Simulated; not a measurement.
Wanted: the native input for a run.

```
Task                : single point
Functional          : PBE
Potentials or basis : built-in PAW
Cutoff              : 420 eV (not typed: the program's choice for these potentials)
k mesh              : 8 × 8 × 6
Occupations         : fermi-dirac, width 0.05 eV
Spin                : collinear spin, ferromagnetic start
Starting moments    : [0.6, 4.0] μB
Fixed moment        : 4.6 μB
```

The system is MnIr.

```
CELL_PARAMETERS angstrom
2.72590 0.00000 0.00000
0.00000 2.72590 0.00000
0.00000 0.00000 3.64300
ATOMIC_POSITIONS crystal
Ir 0.00000 0.00000 0.00000
Mn 0.50000 0.50000 0.50000
```

These files were run (other wordings do the same):

input.yaml

```yaml
crystal:
  lattice:
    - [2.7258966415, 0.0, 0.0]
    - [0.0, 2.7258966415, 0.0]
    - [0.0, 0.0, 3.643]
  atoms:
    - { symbol: Ir, position: [0.0, 0.0, 0.0], spin: 0.6 }
    - { symbol: Mn, position: [0.5, 0.5, 0.5], spin: 4.0 }
hamiltonian:
  xc: pbe
  pseudopotentials: { kind: paw }
magnetization:
  spin_polarized: true
  initial_magnetization: 4.6
  spin_locking: { lock_magnetization: hard }
kpoints:
  mp_grid: { grid: [8, 8, 6] }
scf:
  occupations: { method: fermi_dirac, width: 0.05 }
  lower_state_search: "off"
output:
  forces: true
  stress: true
  eigenvalues: true
```

Potentials or basis: built-in PAW.

The run is started by

```sh
$ dft run input.yaml --threads 2 --pin off --max-ram 5632MiB --backend cpu --events-out ev --progress --plain --runs-dir out
```

Results of the run:

```json
{"Pressure": "19.4 GPa", "Net moment": "4.60 μB per cell", "Absolute moment": "4.60 μB per cell", "Site moments": "Ir +0.73; Mn +3.62 μB"}
```

Caveat: the total moment is fixed, so each spin has its own Fermi level; the thresholds are loose for stress.

Run time: 2.5 s on 2 threads of Arm Neoverse V2 (shared host), peak memory 0.33 GiB.
